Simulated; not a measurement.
# TaS2 (P6_3/mmc) in the unnamed code: notebook

The runs below take TaS2 through band structure, with rPW86-PBE, LDA.

Program: the unnamed code. These are calculated values, not measurements. Logs are shortened: lines on timing, memory, paths and dates and some standing lists are left out, and cuts for length are marked.

### 1 The crystal as given

It takes space group P6_3/mmc (No. 194, hexagonal). Conventional cell: a = 3.339 Å, b = 3.339 Å, c = 12.551 Å, α = 90.00°, β = 90.00°, γ = 120.00°. Around Ta (site symmetry -6m2) lie 6 S at 2.47 Å. S (site symmetry 3m) has 3 Ta at 2.47 Å as nearest neighbours.

The cell is a database's computed one.

### 2 Band structure, rPW86-PBE

input.yaml reads:

```yaml
crystal:
  lattice:
    - [3.3385202152, 0.0, 0.0]
    - [-1.6692601076, 2.8912433174, 0.0]
    - [0.0, 0.0, 12.55107349]
  atoms:
    - { symbol: Ta, position: [0.0, 0.0, 0.75] }
    - { symbol: Ta, position: [0.0, 0.0, 0.25] }
    - { symbol: S, position: [0.3333333333, 0.6666666667, 0.37346722] }
    - { symbol: S, position: [0.6666666667, 0.3333333333, 0.87346722] }
    - { symbol: S, position: [0.6666666667, 0.3333333333, 0.62653278] }
    - { symbol: S, position: [0.3333333333, 0.6666666667, 0.12653278] }
hamiltonian:
  xc: { exchange: rpw86, correlation: pbe }
  pseudopotentials: { kind: paw }
kpoints:
  mp_grid: { grid: [9, 9, 3] }
  band_path:
    path:
      - [[0.0, 0.0, 0.0], [0.5, 0.0, 0.0], [0.3333333333, 0.3333333333, 0.0], [0.0, 0.0, 0.0], [0.0, 0.0, 0.5], [0.5, 0.0, 0.5], [0.3333333333, 0.3333333333, 0.5], [0.0, 0.0, 0.5]]
      - [[0.5, 0.0, 0.5], [0.5, 0.0, 0.0]]
      - [[0.3333333333, 0.3333333333, 0.0], [0.3333333333, 0.3333333333, 0.5]]
    npoints: 14
scf:
  occupations: { method: fermi_dirac, width: 0.05 }
  n_extra_bands: 15
output:
  forces: true
  stress: true
  eigenvalues: true
  fatbands: false
```

Potentials or basis: unnamed-code PAW.

Launch:

```
$ dft run input.yaml --threads 2 --pin off --max-ram 5120MiB --backend cpu --events-out ev --progress --plain --runs-dir out
```

The program printed:

```text
Warning: RAYON_NUM_THREADS=2 ignored (pool sized by the plan → 2); use --threads N
scf.n_extra_bands = 15 over 25 filled bands (N_el = 50.0): the run solves 40 bands
Engine: dft, x86_64-unknown-linux-gnu
Pseudopotentials: kind: paw
Pseudopotential: Ta, paw, valence charge 13, recommended cutoff 420 eV (normal), Ta.paw
Pseudopotential: S, paw, valence charge 6, recommended cutoff 420 eV (normal), S.paw
Functional definition: unnamed
  exchange = rpw86_x
  correlation = pbe_c
Crystal: 6 atoms, lattice volume = 121.149 Å³
Basis set: ecut = 420 eV, 2393 PW (Γ), exchange–correlation on 48×48×180 points (8 copies of the dense FFT grid, shifted against one another)
Bands: 40, of which v1, the nominal top of the filled ones, is band 25 counted from 1 (24 counted from 0)
Symmetry: 24 space group operations
Space group: P63/mmc (ITA 194), of the structure as read, at distance tolerance 4.9e-5 Å
k-points: 24 of 243
Non-local potential: Ta, projectors of the file, l = 0: 3, l = 1: 2, l = 2: 2, l = 3: 1
Non-local potential: S, projectors of the file, l = 0: 2, l = 1: 2, l = 2: 2
PAW form: soft (Blöchl's): semilocal exchange-correlation on the pseudo side does not see the compensation charge
PAW frozen core: Ta, regenerated for the run's functional, and the local potential with it (the file was generated under x = pbe(κ = 0.804, μ = 0.2195149727645171), c = pbe(β = 0.06672455060314922))
PAW frozen core: S, regenerated for the run's functional, and the local potential with it (the file was generated under x = pbe(κ = 0.804, μ = 0.2195149727645171), c = pbe(β = 0.06672455060314922))
PAW one-centre angular grid: Ta, 590 points (default); XC on 96 Gauss nodes
PAW one-centre angular grid: S, 110 points (default); XC on 64 Gauss nodes
Initial density: superposition of atomic densities (neutral atoms: chi_scale 0, normalization atom), corrected by the library's trained network
Initial wavefunctions: pseudopotential atomic-orbital guess
Functional: x = rpw86, c = pbe(β = 0.06672455060314922)
SCF iter   1: F=—  HF=-23680.626491 eV  |F-HF|=—  |Δ(HF+E_count)|=         —  Δρ=1.03e-2  dr2=2.76e-1  ethr=1.77e-3  ⟨swp⟩=6.0  Hψ=4393  notcnv=0  defer=76
preconditioner: auto → LDOS  [metal: Δε(μ)=0.102 eV  Ē_g=10.620 eV  σ=0.050 eV  W_gap=0.46  n_scr=26 (ndim 8)  ℏωp=19.7 eV  f_vac=0.022  D(μ)=4.57/eV (n_scr^D=40)  β→1.0]
SCF iter   2: F=—  HF=-23680.588793 eV  |F-HF|=—  |Δ(HF+E_count)|=   3.77e-2  Δρ=5.14e-3  dr2=3.07e-2  ethr=5.53e-4  ⟨swp⟩=3.5  Hψ=1755  notcnv=0  defer=151
SCF iter   3: F=—  HF=-23680.583672 eV  |F-HF|=—  |Δ(HF+E_count)|=   5.12e-3  Δρ=1.00e-3  dr2=1.96e-3  ethr=6.14e-5  ⟨swp⟩=2.0  Hψ=1420  notcnv=0  defer=151
SCF iter   4: F=—  HF=-23680.583599 eV  |F-HF|=—  |Δ(HF+E_count)|=   7.30e-5  Δρ=3.87e-4  dr2=5.17e-4  ethr=3.91e-6  ⟨swp⟩=2.0  Hψ=1190  notcnv=0  defer=151
SCF iter   5: F=—  HF=-23680.583533 eV  |F-HF|=—  |Δ(HF+E_count)|=   6.62e-5  Δρ=1.17e-4  dr2=1.25e-5  ethr=1.03e-6  ⟨swp⟩=2.0  Hψ=1114  notcnv=0  defer=151
SCF iter   6: F=—  HF=-23680.583054 eV  |F-HF|=—  |Δ(HF+E_count)|=   4.79e-4  Δρ=3.76e-5  dr2=1.09e-6  ethr=2.50e-8  ⟨swp⟩=2.0  Hψ=1217  notcnv=0  defer=151
SCF iter   7: F=-23680.583056 eV  HF=-23680.583056 eV  |F-HF|=9.30e-8  |Δ(HF+E_count)|=   1.89e-6  Δρ=9.69e-6  dr2=7.09e-8  ethr=2.00e-10  ⟨swp⟩=13.0  Hψ=5219  notcnv=0
SCF 1 converged in 7 iterations: F = -23680.583056 eV  dr2 = 7.09e-8
NSCF: frozen V_eff on 129 k-points
SCF converged after 7 iterations
Free energy (F): -23680.583056 eV
Harris-Foulkes:  -23680.583056 eV  (|F-HF|=9.30e-8)
Internal energy: -23680.545731 eV  (E = F + TS)
E sigma→0 (E₀):  -23680.564394 eV
Entropy (-TS):   -0.037325 eV (-6.221 meV/atom)
Fermi energy:    9.067737 eV
--- Per-component energies (eV) ---
  E_band       = -407.529585
  E_kinetic    = 1162.139126
  E_local      = -3101.529074  (includes V_loc(G=0)·N_el)
  E_nonlocal   = 134.895338
  E_hartree    = 1197.855457
  E_xc         = -834.388715
  E_vxc        = -758.782541  (∫ρ·V_xc dr)
  E_paw        = -19388.571043  (= ΣΔE_a)
  E_vpaw       = -239.958477  (= ΣTr[D̂ρ^β])
  E_aug_tail   = 0.000366  (compensation charges beyond the density's cutoff)
  E_ewald      = -2850.905669
  E_core_change = -0.041518  (= ΣΔE_core)
  E_smearing   = -0.037325  (= −TS)
  E_closure    = -0.000000  (closes the sum)
  Σ components = -23680.583056   (vs F -23680.583056, Δ=0.00e0)
--- Forces (eV/Å), atoms counted from 1 ---
  atom   1  Ta     0.00000000    -0.00000000     0.00000000
  atom   2  Ta     0.00000000     0.00000000     0.00000000
  atom   3  S      0.00000000     0.00000000     0.59172044
  atom   4  S      0.00000000    -0.00000000     0.59172044
  atom   5  S      0.00000000    -0.00000000    -0.59172044
  atom   6  S      0.00000000     0.00000000    -0.59172044
  max |Σ_I F_I| component: 1.11e-16 eV/Å
--- Stress (GPa, compression-positive) ---
        5.985461       0.000000       0.000000
        0.000000       5.985461       0.000000
        0.000000       0.000000       6.095795
  P = ⅓ Tr σ = 6.0222 GPa (60.222 kbar)
--- Band table (eV; the first three rows and the last of 24) ---
  k-point 0: bands = ["-58.7813", "-58.7813", "-25.3672", "-25.3671", "-25.2558", "-25.2558", "-25.2558", "-25.2558", "-5.0989", "-4.9314", "-3.6056", "-3.2923", "3.0688", "3.9599", "6.5270", "6.5270", "6.5501", "6.5501", "6.6891", "7.6530", "7.6530", "7.6748", "7.6748", "8.5907", "9.7867", "10.6888", "12.2402", "12.2402", "12.3692", "12.3692", "12.3708", "12.3708", "12.4426", "12.4426", "13.6921", "13.9886", "17.1146", "17.3845", "17.9141", "19.3085"]
  k-point 1: bands = ["-58.7813", "-58.7813", "-25.3672", "-25.3671", "-25.2558", "-25.2558", "-25.2558", "-25.2558", "-5.0620", "-4.9790", "-3.5230", "-3.3672", "3.2525", "3.6851", "6.5327", "6.5327", "6.5442", "6.5442", "7.1235", "7.6586", "7.6586", "7.6695", "7.6695", "8.0031", "10.1672", "10.5595", "12.2560", "12.2560", "12.3039", "12.3039", "12.4221", "12.4221", "12.4414", "12.4414", "13.7707", "13.9194", "17.1493", "17.2870", "18.1958", "18.8526"]
  k-point 2: bands = ["-58.7797", "-58.7797", "-25.3604", "-25.3604", "-25.2915", "-25.2915", "-25.2640", "-25.2640", "-4.9308", "-4.7649", "-3.5497", "-3.2537", "3.2768", "4.1601", "6.0377", "6.0744", "6.3646", "6.6739", "6.7060", "7.1560", "7.3811", "7.4278", "7.6950", "8.6495", "9.6986", "10.2456", "12.0488", "12.2353", "12.2435", "12.3459", "12.3714", "12.5134", "12.5871", "12.7270", "14.5106", "14.8048", "17.8662", "18.0379", "18.0562", "18.5751"]
  k-point 23: bands = ["-58.7661", "-58.7661", "-25.4808", "-25.4808", "-25.4448", "-25.4448", "-25.3020", "-25.3020", "-3.1126", "-3.1126", "-2.8908", "-2.8908", "4.0915", "4.0915", "4.3376", "4.4378", "5.1458", "5.1458", "5.6012", "5.6012", "6.2618", "6.4488", "7.2778", "7.2778", "9.7315", "9.7315", "11.3712", "11.3864", "13.1623", "13.1623", "14.0063", "14.0063", "14.8537", "14.8537", "15.5649", "16.2798", "16.4932", "16.4932", "18.3997", "19.4050"]
```

bands.tsv:

```text
[... 150 lines left out ...]
6.688146	-67.833844	-67.833844	-34.548576	-34.548576	-34.512559	-34.512559	-34.369760	-34.369760	-12.180388	-12.180388	-11.958497	-11.958497	-4.978841	-4.978841	-4.682045	-4.682045	-3.899736	-3.899736	-3.491074	-3.491074	-2.710945	-2.710945	-1.784626	-1.784626	0.667142	0.667142	2.311314	2.311314	4.049631	4.049631	5.016832	5.016832	5.737789	5.737789	6.806923	6.806923	7.457627	7.457627	9.855398	9.855398
```

Wall time 8.3 s (2 threads of AMD EPYC 7B13 (Zen 3), shared host); peak memory 0.61 GiB.

Results:

* Free energy: -23680.5831 eV
* Pressure: 6.0 GPa
* Largest force: 0.592 eV/Å
* Band gap on the k mesh: none (metal or under the smearing width)

Forces on the atoms (eV/Å):
```
Ta   0.000  0.000  0.000
Ta   0.000  0.000  0.000
S    0.000  0.000  0.592
S    0.000  0.000  0.592
S    0.000  0.000 -0.592
S    0.000  0.000 -0.592
```

Levels at the corners of the path, in eV from the Fermi level:
| point | band 22 | band 23 | band 24 | band 25 | band 26 | band 27 |
| --- | --- | --- | --- | --- | --- | --- |
| Γ | -1.39 | -1.39 | -0.48 | 0.72 | 1.62 | 3.17 |
| M | -1.42 | -1.27 | -1.08 | -0.36 | -0.10 | 3.55 |
| K | -2.53 | -1.81 | -1.81 | 0.65 | 0.65 | 2.30 |
| Γ | -1.39 | -1.39 | -0.48 | 0.72 | 1.62 | 3.17 |
| A | -1.40 | -1.40 | -1.40 | 1.33 | 1.33 | 3.21 |
| L | -1.60 | -1.34 | -1.34 | -0.18 | -0.18 | 3.56 |
| H | -2.71 | -1.78 | -1.78 | 0.67 | 0.67 | 2.31 |
| A | -1.40 | -1.40 | -1.40 | 1.33 | 1.33 | 3.21 |
| L | -1.60 | -1.34 | -1.34 | -0.18 | -0.18 | 3.56 |
| M | -1.42 | -1.27 | -1.08 | -0.36 | -0.10 | 3.55 |
| K | -2.53 | -1.81 | -1.81 | 0.65 | 0.65 | 2.30 |
| H | -2.71 | -1.78 | -1.78 | 0.67 | 0.67 | 2.31 |

Caveat: spin-orbit coupling is left out, which moves the levels of the heavy elements; the PAW data sets come from PBE, with cores solved anew for the run's functional, which leaves a small shift of forces and pressure.

### 3 Band structure, LDA

Changes to input.yaml since step 2:

```diff
@@ -13,4 +13,4 @@
 hamiltonian:
-  xc: { exchange: rpw86, correlation: pbe }
-  pseudopotentials: { kind: paw }
+  xc: lda
+  pseudopotentials: { kind: paw, xc_functional: lda, accuracy: standard }
 kpoints:
```

Potentials or basis: JTH PAW LDA.

Launch:

```
$ dft run input.yaml --threads 2 --pin off --max-ram 5120MiB --backend cpu --events-out ev --progress --plain --runs-dir out
```

The program printed:

```text
Warning: the checks of this Ta dataset prove no rule for summing its radial tables, as where they were carried onto another mesh than they were made on, and Gregory's rule is taken, under which a leading mesh point left out moves its sums only by what lay on the interval it spanned. That does not make them correct, and they differ from Quantum ESPRESSO's on this file; a re-export a fraction of a mesh step off can move them. hamiltonian.pseudopotentials.radial_quadrature: simpson_from_first_knot sums it by `pw.x`'s rule; on a PAW file no value gives `pw.x`'s numbers. What more to know: hamiltonian.pseudopotentials.radial_quadrature, in the input reference
Warning: the checks of this S dataset prove no rule for summing its radial tables, as where they were carried onto another mesh than they were made on, and Gregory's rule is taken, under which a leading mesh point left out moves its sums only by what lay on the interval it spanned. That does not make them correct, and they differ from Quantum ESPRESSO's on this file; a re-export a fraction of a mesh step off can move them. hamiltonian.pseudopotentials.radial_quadrature: simpson_from_first_knot sums it by `pw.x`'s rule; on a PAW file no value gives `pw.x`'s numbers. What more to know: hamiltonian.pseudopotentials.radial_quadrature, in the input reference
Warning: RAYON_NUM_THREADS=2 ignored (pool sized by the plan → 2); use --threads N
scf.n_extra_bands = 15 over 25 filled bands (N_el = 50.0): the run solves 40 bands
[... 2 set-up lines as earlier in the session ...]
Pseudopotential: Ta, paw, valence charge 13, recommended cutoff 1290 eV (normal), Ta.paw
Pseudopotential: S, paw, valence charge 6, recommended cutoff 750 eV (normal), S.paw
Functional definition: SPW92
  exchange = slater_x
  correlation = pw_c
Crystal: 6 atoms, lattice volume = 121.149 Å³
Basis set: ecut = 1290 eV, 12697 PW (Γ)
Bands: 40, of which v1, the nominal top of the filled ones, is band 25 counted from 1 (24 counted from 0)
[... 2 set-up lines as earlier in the session ...]
k-points: 24 of 243
Non-local potential: Ta, projectors of the file, l = 0: 2, l = 1: 2, l = 2: 2
Non-local potential: S, projectors of the file, l = 0: 2, l = 1: 2
PAW form: compensated (Kresse and Joubert's): semilocal exchange-correlation on the pseudo side sees the compensation charge
[... 1 set-up line as earlier in the session ...]
PAW one-centre angular grid: S, 110 points (default); XC on 84 of its mesh's 836 points in the sphere
Initial density: superposition of atomic densities (chi_scale 0.1, normalization cell, long waves kept (reshape's long-wave potential 0.12 eV rms))
[... 1 set-up line as earlier in the session ...]
Functional: x = slater, c = lda
SCF iter   1: F=—  HF=-22771.409806 eV  |F-HF|=—  |Δ(HF+E_count)|=         —  Δρ=8.65e-2  dr2=3.44e1  ethr=3.10e-3  ⟨swp⟩=9.8  Hψ=6557  notcnv=0  defer=101
preconditioner: auto → Kerker (q_TF=auto, 2.354 Å⁻¹)  [metal: Δε(μ)=0.058 eV  Ē_g=10.231 eV  σ=0.050 eV  W_gap=0.27  n_scr=26 (ndim 8)  ℏωp=19.7 eV  f_vac=0.008  D(μ)=4.74/eV (n_scr^D=52)]
SCF iter   2: F=—  HF=-22768.054007 eV  |F-HF|=—  |Δ(HF+E_count)|=    3.36e0  Δρ=4.50e-2  dr2=1.05e1  ethr=3.10e-3  ⟨swp⟩=4.1  Hψ=1867  notcnv=0  defer=154
SCF iter   3: F=—  HF=-22766.423048 eV  |F-HF|=—  |Δ(HF+E_count)|=    1.63e0  Δρ=9.45e-3  dr2=7.01e-1  ethr=3.10e-3  ⟨swp⟩=4.3  Hψ=1730  notcnv=0  defer=155
SCF iter   4: F=—  HF=-22766.300626 eV  |F-HF|=—  |Δ(HF+E_count)|=   1.22e-1  Δρ=3.94e-3  dr2=5.08e-2  ethr=1.40e-3  ⟨swp⟩=2.7  Hψ=1407  notcnv=0  defer=151
SCF iter   5: F=—  HF=-22766.296257 eV  |F-HF|=—  |Δ(HF+E_count)|=   4.37e-3  Δρ=1.48e-3  dr2=4.00e-3  ethr=1.02e-4  ⟨swp⟩=3.0  Hψ=1484  notcnv=0  defer=151
SCF iter   6: F=—  HF=-22766.295945 eV  |F-HF|=—  |Δ(HF+E_count)|=   3.12e-4  Δρ=4.88e-4  dr2=3.97e-4  ethr=8.01e-6  ⟨swp⟩=2.0  Hψ=1171  notcnv=0  defer=151
SCF iter   7: F=—  HF=-22766.295911 eV  |F-HF|=—  |Δ(HF+E_count)|=   3.37e-5  Δρ=1.10e-4  dr2=1.88e-5  ethr=7.94e-7  ⟨swp⟩=2.5  Hψ=1345  notcnv=0  defer=151
SCF iter   8: F=—  HF=-22766.295951 eV  |F-HF|=—  |Δ(HF+E_count)|=   3.97e-5  Δρ=2.17e-5  dr2=5.44e-7  ethr=3.76e-8  ⟨swp⟩=2.9  Hψ=1617  notcnv=0  defer=151
SCF iter   9: F=-22766.295951 eV  HF=-22766.295951 eV  |F-HF|=3.23e-8  |Δ(HF+E_count)|=   9.75e-8  Δρ=5.84e-6  dr2=7.71e-8  ethr=2.00e-10  ⟨swp⟩=22.1  Hψ=7932  notcnv=0
SCF 1 converged in 9 iterations: F = -22766.295951 eV  dr2 = 7.71e-8
NSCF: frozen V_eff on 129 k-points
SCF converged after 9 iterations
Free energy (F): -22766.295951 eV
Harris-Foulkes:  -22766.295951 eV  (|F-HF|=3.23e-8)
Internal energy: -22766.259492 eV  (E = F + TS)
E sigma→0 (E₀):  -22766.277722 eV
Entropy (-TS):   -0.036458 eV (-6.076 meV/atom)
Fermi energy:    8.646395 eV
--- Per-component energies (eV) ---
  E_band       = -426.700014
  E_kinetic    = 807.448129
  E_local      = -2019.039254  (includes V_loc(G=0)·N_el)
  E_nonlocal   = -599.442935
  E_hartree    = 1246.395465
  E_xc         = -1063.020973
  E_vxc        = -887.154590  (∫ρ·V_xc dr)
  E_paw        = -18287.694342  (= ΣΔE_a)
  E_vpaw       = -221.288635  (= ΣTr[D̂ρ^β])
  E_aug_tail   = 0.000086  (compensation charges beyond the density's cutoff)
  E_ewald      = -2850.905669
  E_smearing   = -0.036458  (= −TS)
  E_closure    = -0.000000  (closes the sum)
  Σ components = -22766.295951   (vs F -22766.295951, Δ=0.00e0)
--- Forces (eV/Å), atoms counted from 1 ---
  atom   1  Ta     0.00000000    -0.00000000     0.00000000
  atom   2  Ta     0.00000000     0.00000000     0.00000000
  atom   3  S      0.00000000     0.00000000    -0.28590543
  atom   4  S      0.00000000    -0.00000000    -0.28590543
  atom   5  S      0.00000000    -0.00000000     0.28590543
  atom   6  S      0.00000000     0.00000000     0.28590543
  max |Σ_I F_I| component: 1.12e-16 eV/Å
--- Stress (GPa, compression-positive) ---
       -6.193958      -0.000000       0.000000
       -0.000000      -6.193958       0.000000
        0.000000       0.000000      -4.264281
  P = ⅓ Tr σ = -5.5507 GPa (-55.507 kbar)
--- Band table (eV; the first three rows and the last of 24) ---
  k-point 0: bands = ["-59.3151", "-59.3151", "-25.7980", "-25.7979", "-25.6859", "-25.6859", "-25.6859", "-25.6859", "-5.4020", "-5.2292", "-3.8772", "-3.5478", "2.6381", "3.5508", "6.1739", "6.1739", "6.1967", "6.1967", "6.3032", "7.3294", "7.3294", "7.3500", "7.3500", "8.2734", "9.3246", "10.2488", "11.8214", "11.8214", "11.9573", "11.9573", "11.9915", "11.9915", "12.0661", "12.0661", "13.1577", "13.5050", "16.4747", "16.7204", "17.3477", "18.7473"]
  k-point 1: bands = ["-59.3151", "-59.3151", "-25.7980", "-25.7979", "-25.6859", "-25.6859", "-25.6859", "-25.6859", "-5.3640", "-5.2784", "-3.7906", "-3.6268", "2.8265", "3.2695", "6.1795", "6.1795", "6.1909", "6.1909", "6.7461", "7.3347", "7.3347", "7.3450", "7.3450", "7.6481", "9.7316", "10.1234", "11.8406", "11.8406", "11.8962", "11.8962", "12.0375", "12.0375", "12.0625", "12.0625", "13.2500", "13.4244", "16.5020", "16.6276", "17.6344", "18.2972"]
  k-point 2: bands = ["-59.3135", "-59.3135", "-25.7913", "-25.7912", "-25.7216", "-25.7216", "-25.6940", "-25.6940", "-5.2295", "-5.0581", "-3.8180", "-3.5067", "2.8482", "3.7532", "5.6709", "5.7081", "5.9844", "6.3245", "6.3563", "6.8168", "7.0502", "7.0974", "7.3580", "8.3354", "9.2432", "9.8136", "11.6325", "11.8006", "11.8460", "11.9106", "11.9878", "12.1210", "12.1750", "12.3202", "13.9971", "14.3282", "17.2570", "17.4054", "17.5196", "18.0543"]
  k-point 23: bands = ["-59.3000", "-59.3000", "-25.9114", "-25.9114", "-25.8749", "-25.8749", "-25.7331", "-25.7331", "-3.3429", "-3.3429", "-3.1149", "-3.1149", "3.6851", "3.6851", "3.9100", "4.0140", "4.7245", "4.7245", "5.2303", "5.2303", "5.8746", "6.0720", "6.9341", "6.9341", "9.3366", "9.3366", "10.9103", "10.9267", "12.6937", "12.6937", "13.5838", "13.5838", "14.4247", "14.4247", "15.0144", "15.7432", "16.0129", "16.0129", "17.8761", "18.8816"]
```

It took 38 s on 2 threads of AMD EPYC 7B13 (Zen 3), shared host; peak memory 1.7 GiB.

What came out:

| Quantity | Value |
| --- | --- |
| Free energy | -22766.2960 eV |
| Pressure | -5.6 GPa |
| Largest force | 0.286 eV/Å |
| Band gap on the k mesh | none (metal or under the smearing width) |

Forces on the atoms (eV/Å):
```
Ta   0.000  0.000  0.000
Ta   0.000  0.000  0.000
S    0.000  0.000 -0.286
S    0.000  0.000 -0.286
S    0.000  0.000  0.286
S    0.000  0.000  0.286
```

Levels at the corners of the path, in eV from the Fermi level:
| point | band 20 | band 21 | band 22 | band 23 | band 24 | band 25 | band 26 | band 27 | band 28 | band 29 |
| --- | --- | --- | --- | --- | --- | --- | --- | --- | --- | --- |
| Γ | -1.32 | -1.32 | -1.30 | -1.30 | -0.37 | 0.68 | 1.60 | 3.18 | 3.18 | 3.31 |
| M | -2.86 | -1.97 | -1.32 | -1.16 | -0.98 | -0.38 | -0.12 | 3.53 | 3.57 | 3.90 |
| K | -3.36 | -2.88 | -2.48 | -1.73 | -1.73 | 0.68 | 0.68 | 2.25 | 2.29 | 4.25 |
| Γ | -1.32 | -1.32 | -1.30 | -1.30 | -0.37 | 0.68 | 1.60 | 3.18 | 3.18 | 3.31 |
| A | -1.47 | -1.31 | -1.31 | -1.31 | -1.31 | 1.31 | 1.31 | 3.22 | 3.22 | 3.22 |
| L | -2.90 | -1.53 | -1.53 | -1.24 | -1.24 | -0.19 | -0.19 | 3.55 | 3.55 | 3.88 |
| H | -3.44 | -2.67 | -2.67 | -1.71 | -1.71 | 0.69 | 0.69 | 2.27 | 2.27 | 4.00 |
| A | -1.47 | -1.31 | -1.31 | -1.31 | -1.31 | 1.31 | 1.31 | 3.22 | 3.22 | 3.22 |
| L | -2.90 | -1.53 | -1.53 | -1.24 | -1.24 | -0.19 | -0.19 | 3.55 | 3.55 | 3.88 |
| M | -2.86 | -1.97 | -1.32 | -1.16 | -0.98 | -0.38 | -0.12 | 3.53 | 3.57 | 3.90 |
| K | -3.36 | -2.88 | -2.48 | -1.73 | -1.73 | 0.68 | 0.68 | 2.25 | 2.29 | 4.25 |
| H | -3.44 | -2.67 | -2.67 | -1.71 | -1.71 | 0.69 | 0.69 | 2.27 | 2.27 | 4.00 |

Caveat: spin-orbit coupling is left out, which moves the levels of the heavy elements.
